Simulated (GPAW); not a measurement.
Runs of GPAW 26.7.0 on P. It takes space group Cmce (No. 64, orthorhombic). The conventional cell has a = 3.295 Å, b = 10.930 Å, c = 4.544 Å, α = 90.00°, β = 90.00°, γ = 90.00°. P (site symmetry m) is surrounded by 3 P at 2.20 to 2.25 Å. 

```csv
task,level,potentials or basis,cell,k mesh,cutoff (eV),optimizer,fmax,max steps,band path,band points,mesh quality,gap on the mesh (eV),pressure (GPa),V0 of scaled cells (Å³/atom),relaxed volume (Å³/atom),B0 (GPa),largest force (eV/Å)
relaxation of cell and atoms,AM05,"PAW data sets generated in the run's folder for this functional, pw",relaxed,5 × 5 × 4,600,BFGS,0.05 eV/Å,100,-,-,coarse,none,-0.2,-,17.18,-,0.02
band structure,PW91,"PAW data sets generated in the run's folder for this functional, pw",as given,5 × 5 × 4,600,-,-,-,"GXSRAZGYX1A1TY,ZT",80,coarse,-,2.4,-,-,-,0.38
phonons,vdW-DF-cx,"GPAW PAW data sets (gpaw-data 1.2.1), pw",atoms relaxed,8 × 8 × 6,510,-,-,-,-,-,not flagged,0.14,-,-,-,-,-
equation of state,optB88-vdW,"GPAW PAW data sets (gpaw-data 1.2.1), pw",as given,5 × 5 × 4,600,-,-,-,-,-,coarse,-,-,21.30,-,68,-
relaxation of cell and atoms,SCAN+D3(BJ),"GPAW PAW data sets (gpaw-data 1.2.1), pw",relaxed,5 × 5 × 4,600,BFGS,0.02 eV/Å,60,-,-,coarse,0.50,-0.1,-,19.44,-,0.01
relaxation of cell and atoms,PBEsol+D3,"PAW data sets generated in the run's folder for this functional, pw",relaxed,5 × 5 × 4,600,BFGS,0.01 eV/Å,100,-,-,coarse,none,0.0,-,16.53,-,-
equation of state,LDA,"PAW data sets generated in the run's folder for this functional, pw",as given,5 × 5 × 4,600,-,-,-,-,-,coarse,-,-,(a),-,(c),-
band structure,M06-L,"GPAW PAW data sets (gpaw-data 1.2.1), pw",as given,5 × 5 × 4,600,-,-,-,"GXSRAZGYX1A1TY,ZT",100,coarse,-,-0.6,-,-,-,(d)
band structure,PBE,"PAW data sets generated in the run's folder for this functional, pw",as given,5 × 5 × 4,600,-,-,-,"GXSRAZGYX1A1TY,ZT",80,coarse,-,2.4,-,-,-,(b)
relaxation of cell and atoms,OLYP+D4,"PAW data sets generated in the run's folder for this functional, pw",relaxed,5 × 5 × 4,600,LBFGS,0.01 eV/Å,40,-,-,coarse,none,0.0,-,12.87,-,0.01
band structure,BLYP,"PAW data sets generated in the run's folder for this functional, pw",as given,5 × 5 × 4,600,-,-,-,"GXSRAZGYX1A1TY,ZT",60,coarse,-,6.7,-,-,-,0.49
band structure,C09-vdW,"GPAW PAW data sets (gpaw-data 1.2.1), pw",as given,5 × 5 × 4,600,-,-,-,"GXSRAZGYX1A1TY,ZT",100,coarse,-,-,-,-,-,0.53
```

Alike in all rows: no spin polarisation; smearing fermi-dirac 0.05 eV.

Estimate the missing entries.

(a) 20.01; (b) 0.37; (c) 79; (d) 0.07.

Caveats: some runs use coarse meshes; the PAW data sets were made with another functional, which shifts forces and pressure a little (some runs); the real-space grid changes only in steps as the cell moves (some runs); the volume moved by over 15 % at a fixed basis, so the end points are rough (some runs); the cell was scaled at fixed shape and fractional positions, which overstates the stiffness of a crystal with free parameters, most of all of layers and chains (some runs); pairwise dispersion overbinds metals, which lowers pressure and volume (some runs); the cutoff is short for stress and forces, so pressures can be off by a GPa or more (some runs); an odd mesh through Γ misses points on the zone boundary, where band edges often lie (some runs).

A gap of «none» marks a metal or a gap under the smearing width.

Not every run made on this cell is shown here.

Timing: 12 timed runs behind this took 2.2 to 26 min of wall time each (median 9.1 min), on one thread of various Arm Neoverse and Intel Xeon processors. Of these: BLYP band structure (4 atoms), 2.2 min; PBE band structure (4 atoms), 2.9 min; LDA equation of state (4 atoms), 5.5 min; vdW-DF-cx phonon run, 11 min; OLYP+D4 cell relaxation (4 atoms), 12 min; SCAN+D3(BJ) cell relaxation (4 atoms), 26 min. The times give a sense of scale, and aren't a controlled comparison. The hosts were shared, so the times are rough.
